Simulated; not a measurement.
A plane-wave DFT run (scalar-relativistic PAW potentials unless the input names others): input and command.

```yaml
crystal:
  lattice:
    - [1.60954321, 0.0, 0.0]
    - [0.0, 4.3131459, 0.0]
    - [0.0, 0.0, 1.51021546]
  atoms:
    - { symbol: Cr, position: [0.0, 0.143211789, 0.25] }
    - { symbol: Cr, position: [0.5, 0.356788211, 0.75] }
    - { symbol: Cr, position: [0.5, 0.643211789, 0.25] }
    - { symbol: Cr, position: [0.0, 0.856788211, 0.75] }
    - { symbol: B, position: [0.0, 0.435225747, 0.25] }
    - { symbol: B, position: [0.5, 0.064774253, 0.75] }
    - { symbol: B, position: [0.5, 0.935225747, 0.25] }
    - { symbol: B, position: [0.0, 0.564774253, 0.75] }
basis:
  ecutwfc: 420
kpoints:
  mp_grid: { grid: [12, 6, 12] }
hamiltonian:
  xc: pbe
scf:
  occupations: { method: gaussian, width: 0.1 }
  max_iter: 75
output:
  forces: true
  eigenvalues: true
  stress: true
```

```bash
dft run input.yaml --threads 1 --pin off --max-ram 2560MiB --backend cpu --events-out ev --progress --plain --runs-dir out
```

Abridged log:
```
Basis set: ecut = 420 eV, 211 PW (Γ), exchange–correlation on 24×60×24 points (8 copies of the dense FFT grid, shifted against one another)
Bands: 42, of which v1, the nominal top of the filled ones, is band 34 counted from 1 (33 counted from 0)
Symmetry: 16 space group operations
k-points: 196 of 864
SCF iter   1: F=—  HF=-13939.014102 eV  |F-HF|=—  |Δ(HF+E_count)|=         —  Δρ=3.32e0  dr2=8.00e2  ethr=1.77e-3  ⟨swp⟩=20.5  Hψ=78461  notcnv=0  defer=211
SCF iter   2: F=—  HF=-13641.787199 eV  |F-HF|=—  |Δ(HF+E_count)|=    2.97e2  Δρ=1.99e0  dr2=3.13e2  ethr=1.77e-3  ⟨swp⟩=10.8  Hψ=47266  notcnv=0  defer=506
SCF iter   3: F=—  HF=-13505.690902 eV  |F-HF|=—  |Δ(HF+E_count)|=    1.36e2  Δρ=5.82e-1  dr2=3.11e1  ethr=1.77e-3  ⟨swp⟩=13.9  Hψ=56604  notcnv=0  defer=641
SCF iter   4: F=—  HF=-13496.381041 eV  |F-HF|=—  |Δ(HF+E_count)|=    9.31e0  Δρ=8.76e-2  dr2=4.54e-1  ethr=1.77e-3  ⟨swp⟩=9.9  Hψ=32823  notcnv=0  defer=564
SCF iter   5: F=—  HF=-13497.082184 eV  |F-HF|=—  |Δ(HF+E_count)|=   7.01e-1  Δρ=5.70e-2  dr2=2.72e-1  ethr=6.67e-4  ⟨swp⟩=4.5  Hψ=21043  notcnv=0  defer=517
SCF iter   6: F=—  HF=-13497.002216 eV  |F-HF|=—  |Δ(HF+E_count)|=   8.00e-2  Δρ=7.55e-3  dr2=3.15e-3  ethr=3.99e-4  ⟨swp⟩=6.3  Hψ=18843  notcnv=0  defer=525
SCF iter   7: F=—  HF=-13497.003276 eV  |F-HF|=—  |Δ(HF+E_count)|=   1.06e-3  Δρ=2.96e-3  dr2=5.38e-4  ethr=4.64e-6  ⟨swp⟩=5.8  Hψ=26379  notcnv=0  defer=500
SCF iter   8: F=—  HF=-13497.003151 eV  |F-HF|=—  |Δ(HF+E_count)|=   1.25e-4  Δρ=7.68e-4  dr2=3.64e-5  ethr=7.91e-7  ⟨swp⟩=4.0  Hψ=17252  notcnv=0  defer=498
SCF iter   9: F=—  HF=-13497.003143 eV  |F-HF|=—  |Δ(HF+E_count)|=   7.18e-6  Δρ=1.02e-4  dr2=6.14e-7  ethr=5.36e-8  ⟨swp⟩=4.6  Hψ=20875  notcnv=0  defer=496
SCF iter  10: F=-13497.003145 eV  HF=-13497.003145 eV  |F-HF|=1.76e-9  |Δ(HF+E_count)|=   1.65e-6  Δρ=6.45e-6  dr2=2.10e-9  ethr=1.47e-10  ⟨swp⟩=35.7  Hψ=132494  notcnv=0
SCF 1 converged in 10 iterations: F = -13497.003145 eV  dr2 = 2.10e-9
  Residual-converged pass: ⟨swp⟩=1.2  Hψ=9064  notcnv=0  max |occ|·‖R‖ = 4.7e-6 eV (tolerance 6.7e-6 eV) dr2=2.10e-9  dr2_onsite=2.45e-9  max |Δocc| = 1.8e-7
SCF converged after 10 iterations
Free energy (F): -13497.003145 eV
Harris-Foulkes:  -13497.003145 eV  (|F-HF|=1.76e-9)
Internal energy: -13496.996917 eV  (E = F + TS)
E sigma→0 (E₀):  -13497.000031 eV
Entropy (-TS):   -0.006228 eV (-0.778 meV/atom)
Fermi energy:    107.831233 eV
--- Forces (eV/Å), atoms counted from 1 ---
  atom   1  Cr     0.00000000    35.96595424     0.00000000
  atom   2  Cr     0.00000000   -35.96595424     0.00000000
  atom   3  Cr     0.00000000    35.96595424     0.00000000
  atom   4  Cr     0.00000000   -35.96595424     0.00000000
  atom   5  B      0.00000000   -47.18104457     0.00000000
  atom   6  B      0.00000000    47.18104457     0.00000000
  atom   7  B      0.00000000   -47.18104457     0.00000000
  atom   8  B      0.00000000    47.18104457     0.00000000
--- Stress (GPa, compression-positive) ---
    14643.442591       0.000000       0.000000
        0.000000   15435.476332       0.000000
        0.000000       0.000000   15227.014743
  P = ⅓ Tr σ = 15101.9779 GPa (151019.779 kbar)
```

Problem. The run was meant for a cell not far from equilibrium. What is wrong with this input?

Solution. The fault is a lattice far too small (lattice vectors times 0.529). Setting it back cures it. The run converged all the same, with an energy at zero smearing 80.2 eV/atom above the reference's, pressure 15101.98 GPa, largest force 47.181 eV/Å, no gap on the mesh, so convergence alone doesn't show that an input is right. A reference run of the cell with lattice vectors 3.0416 0.0000 0.0000; 0.0000 8.1507 0.0000; 0.0000 0.0000 2.8539 Å and the atoms in their places converged, and the end of its own relaxation has pressure -14.19 GPa, largest force 0.000 eV/Å, no gap on the mesh (its cell was held, or driven to that pressure on purpose).

Time: 26 s on 1 thread of Arm Neoverse V1, on a shared host, peak memory 0.38 GiB.